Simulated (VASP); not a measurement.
# MgSe (F-43m) in VASP: further runs

The runs below take MgSe through single point, with PBE.

Everything below comes from runs of VASP 6.6.1. Logs are shortened: lines on timing, memory, paths and dates and some standing lists are left out, and cuts for length are marked.

### 1 Starting point

Symmetry: F-43m, No. 216, cubic system. Conventional cell: a = 5.938 Å, b = 5.938 Å, c = 5.938 Å, α = 90.00°, β = 90.00°, γ = 90.00°. Se (site symmetry -43m) is surrounded by 4 Mg at 2.57 Å. Mg (site symmetry -43m) has 4 Se at 2.57 Å as nearest neighbours.

The cell comes from a database or a generator and needn't be the stable form of this composition.

### 2 Single point, PBE

The input, INCAR:

```
SYSTEM = MgSe
  PREC = Accurate
  ENCUT = 460
  EDIFF = 1E-6
  ISMEAR = 0
  SIGMA = 0.05
  LREAL = .False.
  LASPH = .True.
  NELM = 100
  ALGO = Normal
  ISIF = 2
  LWAVE = .False.
  LCHARG = .False.
  GGA = PE
  ADDGRID = .False.
```

The input, KPOINTS:

```
Automatic mesh
0
Gamma
  2 2 2
  0 0 0
```

The input, POSCAR:

```
MgSe
1.0
    0.0000000000      2.9689276942      2.9689276942
    2.9689276942      0.0000000000      2.9689276942
    2.9689276942      2.9689276942      0.0000000000
Se Mg
1 1
Direct
    0.7500000000      0.7500000000      0.7500000000
    0.0000000000      0.0000000000      0.0000000000
```

Potentials or basis: VASP PAW PBE potentials, release 64 (Se, Mg).

The run is started by

```
$ cat potpaw_PBE.64/Se/POTCAR potpaw_PBE.64/Mg/POTCAR > POTCAR
$ mpirun -np 1 vasp_std > vasp.out
```

OUTCAR:

```text
SYSTEM = MgSe
   PREC = Accurate
   ENCUT = 460
   EDIFF = 1E-6
   ISMEAR = 0
   LREAL = .False.
   LASPH = .True.
   NELM = 100
   ISIF = 2
   GGA = PE

 Found      3 irreducible k-points:

 Following reciprocal coordinates:
            Coordinates               Weight
  0.000000  0.000000  0.000000      1.000000
  0.500000  0.000000  0.000000      4.000000
  0.500000  0.500000  0.000000      3.000000
   k-points           NKPTS =      3   k-points in BZ     NKDIM =      3   number of bands    NBANDS=      8
   number of dos      NEDOS =    301   number of ions     NIONS =      2
   total plane-waves  NPLWV =  27000
   dimension x,y,z NGX =    30 NGY =   30 NGZ =   30
   dimension x,y,z NGXF=    60 NGYF=   60 NGZF=   60
   ions per type =               1   1
   NGX,Y,Z   is equivalent  to a cutoff of  11.88, 11.88, 11.88 a.u.
   NGXF,Y,Z  is equivalent  to a cutoff of  23.76, 23.76, 23.76 a.u.
 SYSTEM =  MgSe
   PREC   = accura    normal or accurate (medium, high low for compatibility)
   ISTART =      0    job   : 0-new  1-cont  2-samecut
   ICHARG =      2    charge: 1-file 2-atom 10-const
   ISPIN  =      1    spin polarized calculation?
   LNONCOLLINEAR =      F non collinear calculations
   LSORBIT =      F    spin-orbit coupling
   LASPH  =      T    aspherical Exc in radial PAW
   ENCUT  =  460.0 eV  33.81 Ry    5.81 a.u.   7.34  7.34  7.34*2*pi/ulx,y,z
   NELM   =    100;   NELMIN=  2; NELMDL= -5     # of ELM steps
   EDIFF  = 0.1E-05   stopping-criterion for ELM
   LREAL  =      F    real-space projection
   EDIFFG = 0.1E-04   stopping-criterion for IOM
   NSW    =      0    number of steps for IOM
   IBRION =     -1    ionic relax: 0-MD 1-quasi-New 2-CG
   NFREE  =      0    steps in history (QN), initial steepest desc. (CG)
   ISIF   =      2    stress and relaxation
   ISYM   =      2    0-nonsym 1-usesym 2-fastsym
   POTIM  = 0.5000    time-step for ionic-motion
   TEBEG  =    0.0;   TEEND  =   0.0 temperature during run
   PSTRESS=    0.0 pullay stress
   NELECT =       8.0000    total number of electrons
   NUPDOWN=      -1.0000    fix difference up-down
   EMIN   =  10.00;   EMAX   =-10.00  energy-range for DOS
   EFERMI =   0.00;   METHOD = LEGACY
   ISMEAR =     0;   SIGMA  =   0.05  broadening in eV -4-tet -1-fermi 0-gaus
   EFERMI_NEDOS =   21; number of points for ismear=-14 and -15
   IALGO  =     38    algorithm
   IMIX   =      4    mixing-type and parameters
     AMIX     =   0.40;   BMIX     =  1.00
     AMIX_MAG =   1.60;   BMIX_MAG =  1.00
  volume/ion in A,a.u.               =      26.17       176.60
  Fermi-wavevector in a.u.,A,eV,Ry     =   0.875310  1.654096 10.424342  0.766168
  Thomas-Fermi vector in A             =   1.994963
   LORBIT       =      0    0 simple, 1 ext, 2 COOP (PROOUT), +10 PAW based schemes
   GGA     = PE    functional components
   LHFCALC =     F    Hartree Fock is set to
   AEXX    =    0.0000 exact exchange contribution
   IVDW    =     0    specifies the selected vdW correction
   LEPSILON=     F    determine dielectric tensor
   LRPA    =     F    only Hartree local field effects (RPA)
 non-spin polarized calculation
 Gauss-broadening in eV      SIGMA  =   0.05
  energy-cutoff  :      460.00
  volume of cell :       52.34
 maximum number of plane-waves:      1211
 NGX is ok and might be reduce to    30
   NGX = 15   NGY = 15   NGZ = 15

 number of electron       8.0000001 magnetization

 Free energy of the ion-electron system (eV)
  ---------------------------------------------------
  ext. energy  EPLUGINS =         0.00000000
  ---------------------------------------------------
  free energy    TOTEN  =        -6.66575755 eV

  energy without entropy =       -6.66575755  energy(sigma->0) =       -6.66575755

 E-fermi :   1.2248     XC(G=0):  -8.0544

 val. band max:        0.9852470519   @ k =   0.0000   0.0000   0.0000
 cond. band min:       3.5571850937   @ k =   0.0000   0.0000   0.0000
 fundamental gap:      2.5719380417
 Fermi energy:         1.2247909798

 k-point     1 :       0.0000    0.0000    0.0000
  band No.  band energies     occupation
      1     -10.5790      2.00000
      2       0.9852      2.00000
      3       0.9852      2.00000
      4       0.9852      2.00000
      5       3.5572      0.00000
      6       7.9247      0.00000
      7       7.9247      0.00000
      8       7.9247      0.00000

 k-point     2 :       0.5000    0.0000    0.0000
  band No.  band energies     occupation
      1      -9.9897      2.00000
      2      -2.3265      2.00000
      3       0.6044      2.00000
      4       0.6044      2.00000
      5       5.0766      0.00000
      6       7.7417      0.00000
      7       7.7417      0.00000
      8       9.1472      0.00000

 k-point     3 :       0.5000    0.5000    0.0000
  band No.  band energies     occupation
      1      -9.7966      2.00000
      2      -2.0520      2.00000
      3      -0.1673      2.00000
      4      -0.1673      2.00000
      5       4.2693      0.00000
      6       5.7138      0.00000
      7      11.7393      0.00000
      8      12.1735      0.00000

------------------------ aborting loop because EDIFF is reached ----------------------------------------

  FORCE on cell =-STRESS in cart. coord.  units (eV):
  Direction    XX          YY          ZZ          XY          YZ          ZX
  --------------------------------------------------------------------------------------
  -------------------------------------------------------------------------------------
  Total        1.4739996      1.4739996      1.4739996      0.0000000      0.0000000     -0.0000000
  in kB       45.1210387     45.1210387     45.1210387      0.0000000      0.0000000     -0.0000000
  external PRESSURE =      45.1210387 kB  Pullay stress =       0.0000000 kB

 VOLUME and BASIS-vectors are now :
 -----------------------------------------------------------------------------
  energy-cutoff  :      460.00
  volume of cell :       52.34
      direct lattice vectors                 reciprocal lattice vectors
     0.000000000  2.968927694  2.968927694    -0.168410972  0.168410972  0.168410972
     2.968927694  0.000000000  2.968927694     0.168410972 -0.168410972  0.168410972
     2.968927694  2.968927694  0.000000000     0.168410972  0.168410972 -0.168410972

 POSITION                                       TOTAL-FORCE (eV/Angst)
 -----------------------------------------------------------------------------------
      4.45339      4.45339      4.45339        -0.000000     -0.000000     -0.000000
      0.00000      0.00000      0.00000         0.000000      0.000000      0.000000
 -----------------------------------------------------------------------------------
    total drift:                                0.000001      0.000001      0.000001

  FREE ENERGIE OF THE ION-ELECTRON SYSTEM (eV)
  ---------------------------------------------------
  free  energy   TOTEN  =        -6.6657575458 eV

  energy  without entropy=       -6.6657575458  energy(sigma->0) =       -6.66575755
```

It took 2.7 s on 1 thread of Intel Xeon 6975P-C (Granite Rapids), shared host; peak memory 0.15 GiB.

These settings aren't checked as converged: the numbers below hold their error.

Results:

```yaml
Free_energy: -6.6658 eV
Pressure: 4.5 GPa
Band_gap_on_the_k_mesh: 2.57 eV, direct
```

Caveat: the k mesh is coarse (spacing up to 0.92 Å⁻¹), so the values aren't converged.

### 3 Single point, PBE

INCAR is that of step 2.

KPOINTS is that of step 2.

The input, POSCAR:

```
MgSe
1.0
    0.0000000000      2.9689276942      2.9689276942
    2.9689276942      0.0000000000      2.9689276942
    2.9689276942      2.9689276942      0.0000000000
Se Mg
1 1
Direct
    0.7640400000      0.7256430000      0.7581020000
    0.0099630000     -0.0140250000     -0.0074410000
```

Potentials or basis: VASP PAW PBE potentials, release 64 (Se, Mg).

The run is started by

```
$ cat potpaw_PBE.64/Se/POTCAR potpaw_PBE.64/Mg/POTCAR > POTCAR
$ mpirun -np 1 vasp_std > vasp.out
```

It took 3.4 s on 1 thread of Intel Xeon 6975P-C (Granite Rapids), shared host; peak memory 0.16 GiB.

The run converged, but some of its settings lie outside the range that counts as converged, so its numbers aren't taken as properties of the crystal.

What came out:

* Free energy: -6.6561 eV
* Pressure: 4.6 GPa
* Largest force: 0.303 eV/Å
* Band gap on the k mesh: 2.49 eV, direct

Caveat: the k mesh is coarse (spacing up to 0.92 Å⁻¹), so the values aren't converged.

### 4 Single point, PBE

Changes to INCAR since step 3:

```diff
@@ -2,3 +2,3 @@
   PREC = Accurate
-  ENCUT = 460
+  ENCUT = 220
   EDIFF = 1E-6
```

The input, KPOINTS:

```
Automatic mesh
0
Gamma
  3 3 3
  0 0 0
```

The input, POSCAR:

```
MgSe
1.0
    0.0000000000      2.9689276942      2.9689276942
    2.9689276942      0.0000000000      2.9689276942
    2.9689276942      2.9689276942      0.0000000000
Se Mg
1 1
Direct
    0.7500000000      0.7500000000      0.7500000000
    0.0000000000      0.0000000000      0.0000000000
```

The run is started by

```
$ cat potpaw_PBE.64/Se/POTCAR potpaw_PBE.64/Mg/POTCAR > POTCAR
$ mpirun -np 1 vasp_std > vasp.out
```

It took 1.9 s on 1 thread of Intel Xeon 6975P-C (Granite Rapids), shared host; peak memory 0.11 GiB.

These settings aren't checked as converged: the numbers below hold their error.

Results:

```yaml
Free_energy: -7.3869 eV
Band_gap_on_the_k_mesh: 2.63 eV, direct
```

Caveat: the k mesh is coarse (spacing up to 0.61 Å⁻¹), so the values aren't converged; the cutoff is under 1.25 times the usual one of these potentials, so pressure, stress and relaxed cells hold a basis-set (Pulay) error.

### 5 Single point, PBE

INCAR is that of step 4.

KPOINTS is that of step 4.

The input, POSCAR:

```
MgSe
1.0
    0.0000000000      2.9689276942      2.9689276942
    2.9689276942      0.0000000000      2.9689276942
    2.9689276942      2.9689276942      0.0000000000
Se Mg
1 1
Direct
    0.7640400000      0.7256430000      0.7581020000
    0.0099630000     -0.0140250000     -0.0074410000
```

Potentials or basis: VASP PAW PBE potentials, release 64 (Se, Mg).

The run is started by

```
$ cat potpaw_PBE.64/Se/POTCAR potpaw_PBE.64/Mg/POTCAR > POTCAR
$ mpirun -np 1 vasp_std > vasp.out
```

OUTCAR:

```text
SYSTEM = MgSe
   PREC = Accurate
   ENCUT = 220
   EDIFF = 1E-6
   ISMEAR = 0
   LREAL = .False.
   LASPH = .True.
   NELM = 100
   ISIF = 2
   GGA = PE

 Found     14 irreducible k-points:

 Following reciprocal coordinates:
            Coordinates               Weight
  0.000000  0.000000  0.000000      1.000000
  0.333333  0.000000  0.000000      2.000000
  0.000000  0.333333  0.000000      2.000000
  0.000000  0.000000  0.333333      2.000000
  0.333333  0.333333  0.333333      2.000000
  0.333333  0.333333  0.000000      2.000000
   k-points           NKPTS =     14   k-points in BZ     NKDIM =     14   number of bands    NBANDS=      8
   number of dos      NEDOS =    301   number of ions     NIONS =      2
   total plane-waves  NPLWV =   8000
   dimension x,y,z NGX =    20 NGY =   20 NGZ =   20
   dimension x,y,z NGXF=    40 NGYF=   40 NGZF=   40
   ions per type =               1   1
   NGX,Y,Z   is equivalent  to a cutoff of   7.92,  7.92,  7.92 a.u.
   NGXF,Y,Z  is equivalent  to a cutoff of  15.84, 15.84, 15.84 a.u.
 SYSTEM =  MgSe
   PREC   = accura    normal or accurate (medium, high low for compatibility)
   ISTART =      0    job   : 0-new  1-cont  2-samecut
   ICHARG =      2    charge: 1-file 2-atom 10-const
   ISPIN  =      1    spin polarized calculation?
   LNONCOLLINEAR =      F non collinear calculations
   LSORBIT =      F    spin-orbit coupling
   LASPH  =      T    aspherical Exc in radial PAW
   ENCUT  =  220.0 eV  16.17 Ry    4.02 a.u.   5.08  5.08  5.08*2*pi/ulx,y,z
   NELM   =    100;   NELMIN=  2; NELMDL= -5     # of ELM steps
   EDIFF  = 0.1E-05   stopping-criterion for ELM
   LREAL  =      F    real-space projection
   EDIFFG = 0.1E-04   stopping-criterion for IOM
   NSW    =      0    number of steps for IOM
   IBRION =     -1    ionic relax: 0-MD 1-quasi-New 2-CG
   NFREE  =      0    steps in history (QN), initial steepest desc. (CG)
   ISIF   =      2    stress and relaxation
   ISYM   =      2    0-nonsym 1-usesym 2-fastsym
   POTIM  = 0.5000    time-step for ionic-motion
   TEBEG  =    0.0;   TEEND  =   0.0 temperature during run
   PSTRESS=    0.0 pullay stress
   NELECT =       8.0000    total number of electrons
   NUPDOWN=      -1.0000    fix difference up-down
   EMIN   =  10.00;   EMAX   =-10.00  energy-range for DOS
   EFERMI =   0.00;   METHOD = LEGACY
   ISMEAR =     0;   SIGMA  =   0.05  broadening in eV -4-tet -1-fermi 0-gaus
   EFERMI_NEDOS =   21; number of points for ismear=-14 and -15
   IALGO  =     38    algorithm
   IMIX   =      4    mixing-type and parameters
     AMIX     =   0.40;   BMIX     =  1.00
     AMIX_MAG =   1.60;   BMIX_MAG =  1.00
  volume/ion in A,a.u.               =      26.17       176.60
  Fermi-wavevector in a.u.,A,eV,Ry     =   0.875310  1.654096 10.424342  0.766168
  Thomas-Fermi vector in A             =   1.994963
   LORBIT       =      0    0 simple, 1 ext, 2 COOP (PROOUT), +10 PAW based schemes
   GGA     = PE    functional components
   LHFCALC =     F    Hartree Fock is set to
   AEXX    =    0.0000 exact exchange contribution
   IVDW    =     0    specifies the selected vdW correction
   LEPSILON=     F    determine dielectric tensor
   LRPA    =     F    only Hartree local field effects (RPA)
 non-spin polarized calculation
 Gauss-broadening in eV      SIGMA  =   0.05
  energy-cutoff  :      220.00
  volume of cell :       52.34
 maximum number of plane-waves:       389
   NGX = 11   NGY = 11   NGZ = 11

 number of electron       8.0000000 magnetization

 Free energy of the ion-electron system (eV)
  ---------------------------------------------------
  ext. energy  EPLUGINS =         0.00000000
  ---------------------------------------------------
  free energy    TOTEN  =        -7.37698908 eV

  energy without entropy =       -7.37698908  energy(sigma->0) =       -7.37698908

 E-fermi :   1.1234     XC(G=0):  -8.1710

 val. band max:        0.8457184065   @ k =   0.0000   0.0000   0.0000
 cond. band min:       3.3940411784   @ k =   0.0000   0.0000   0.0000
 fundamental gap:      2.5483227719
 Fermi energy:         1.1234404468

 k-point     1 :       0.0000    0.0000    0.0000
  band No.  band energies     occupation
      1     -10.8473      2.00000
      2       0.6867      2.00000
      3       0.7532      2.00000
      4       0.8457      2.00000
      5       3.3940      0.00000
      6       7.8330      0.00000
      7       7.8494      0.00000
      8       7.8672      0.00000

 k-point     2 :       0.3333    0.0000    0.0000
  band No.  band energies     occupation
      1     -10.4379      2.00000
      2      -1.8763      2.00000
      3       0.4026      2.00000
      4       0.5312      2.00000
      5       5.0220      0.00000
      6       7.8364      0.00000
      7       7.9789      0.00000
      8       8.4595      0.00000

 k-point     3 :       0.0000    0.3333    0.0000
  band No.  band energies     occupation
      1     -10.4337      2.00000
      2      -1.9328      2.00000
      3       0.4457      2.00000
      4       0.5492      2.00000
      5       5.0391      0.00000
      6       7.8801      0.00000
      7       8.0053      0.00000
      8       8.4424      0.00000

 k-point     4 :       0.0000    0.0000    0.3333
  band No.  band energies     occupation
      1     -10.4412      2.00000
      2      -1.8307      2.00000
      3       0.4063      2.00000
      4       0.4779      2.00000
      5       5.0106      0.00000
      6       7.8384      0.00000
      7       7.9182      0.00000
      8       8.4741      0.00000

 k-point     5 :       0.3333    0.3333    0.3333
  band No.  band energies     occupation
      1     -10.4340      2.00000
      2      -1.9287      2.00000
      3       0.4412      2.00000
      4       0.5493      2.00000
      5       5.0378      0.00000
      6       7.8748      0.00000
      7       8.0056      0.00000
      8       8.4435      0.00000

 k-point     6 :       0.3333    0.3333    0.0000
  band No.  band energies     occupation
      1     -10.3016      2.00000
      2      -1.7179      2.00000
      3      -0.1407      2.00000
      4      -0.1027      2.00000
      5       4.8600      0.00000
      6       6.0017      0.00000
      7       9.4267      0.00000
      8      10.4317      0.00000

 [... further k-points ...]

------------------------ aborting loop because EDIFF is reached ----------------------------------------

  FORCE on cell =-STRESS in cart. coord.  units (eV):
  Direction    XX          YY          ZZ          XY          YZ          ZX
  --------------------------------------------------------------------------------------
  -------------------------------------------------------------------------------------
  Total        0.5526508      0.5256006      0.5517881     -0.0947893      0.0742068      0.3320921
  in kB       16.9173583     16.0893150     16.8909487     -2.9016221      2.2715661     10.1657708
  external PRESSURE =      16.6325407 kB  Pullay stress =       0.0000000 kB

 VOLUME and BASIS-vectors are now :
 -----------------------------------------------------------------------------
  energy-cutoff  :      220.00
  volume of cell :       52.34
      direct lattice vectors                 reciprocal lattice vectors
     0.000000000  2.968927694  2.968927694    -0.168410972  0.168410972  0.168410972
     2.968927694  0.000000000  2.968927694     0.168410972 -0.168410972  0.168410972
     2.968927694  2.968927694  0.000000000     0.168410972  0.168410972 -0.168410972

 POSITION                                       TOTAL-FORCE (eV/Angst)
 -----------------------------------------------------------------------------------
      4.40513      4.51913      4.42276        -0.061865     -0.293617      0.080970
      5.87412      2.97642      2.95687         0.061865      0.293617     -0.080970
 -----------------------------------------------------------------------------------
    total drift:                               -0.000205      0.000018      0.000258

  FREE ENERGIE OF THE ION-ELECTRON SYSTEM (eV)
  ---------------------------------------------------
  free  energy   TOTEN  =        -7.3769890769 eV

  energy  without entropy=       -7.3769890769  energy(sigma->0) =       -7.37698908
```

OSZICAR:

```text
N       E                     dE             d eps       ncg     rms          rms(c)
DAV:   1     0.126567481796E+02    0.12657E+02   -0.22311E+03   232   0.382E+02
DAV:   2    -0.727615316670E+01   -0.19933E+02   -0.18498E+02   304   0.753E+01
DAV:   3    -0.776474151148E+01   -0.48859E+00   -0.48859E+00   280   0.162E+01
DAV:   4    -0.776614319768E+01   -0.14017E-02   -0.14017E-02   328   0.957E-01
DAV:   5    -0.776614491691E+01   -0.17192E-05   -0.17192E-05   296   0.249E-02    0.318E+00
DAV:   6    -0.741152850116E+01    0.35462E+00   -0.82496E-01   224   0.414E+00    0.200E+00
DAV:   7    -0.737035842979E+01    0.41170E-01   -0.31916E-01   256   0.276E+00    0.107E+00
DAV:   8    -0.737682500720E+01   -0.64666E-02   -0.14175E-02   256   0.845E-01    0.291E-01
DAV:   9    -0.737675659035E+01    0.68417E-04   -0.27446E-04   352   0.107E-01    0.186E-01
DAV:  10    -0.737698998495E+01   -0.23339E-03   -0.72810E-04   232   0.153E-01    0.463E-02
DAV:  11    -0.737698709300E+01    0.28920E-05   -0.90926E-05   304   0.453E-02    0.280E-02
DAV:  12    -0.737698918245E+01   -0.20895E-05   -0.18543E-05   272   0.225E-02    0.654E-03
DAV:  13    -0.737698907690E+01    0.10555E-06   -0.60331E-07   272   0.464E-03
   1 F= -.73769891E+01 E0= -.73769891E+01  d E =-.417118E-16
```

It took 2.2 s on 1 thread of Intel Xeon 6975P-C (Granite Rapids), shared host; peak memory 0.11 GiB.

The run converged, but some of its settings lie outside the range that counts as converged, so its numbers aren't taken as properties of the crystal.

Results:

```yaml
Free_energy: -7.3770 eV
Largest_force: 0.311 eV/Å
Band_gap_on_the_k_mesh: 2.55 eV, direct
```

Caveat: the k mesh is coarse (spacing up to 0.61 Å⁻¹), so the values aren't converged; the cutoff is under 1.25 times the usual one of these potentials, so pressure, stress and relaxed cells hold a basis-set (Pulay) error.

### 6 The reference run

An earlier run on the cell as given: functional PBE; potentials or basis VASP PAW PBE potentials, release 64 (Se, Mg); cutoff 520 eV; k mesh 8 × 8 × 8; occupations fermi-dirac, width 0.05 eV; no spin polarisation.

* Pressure: 1.3 GPa
* Band gap on the k mesh: 2.66 eV, direct
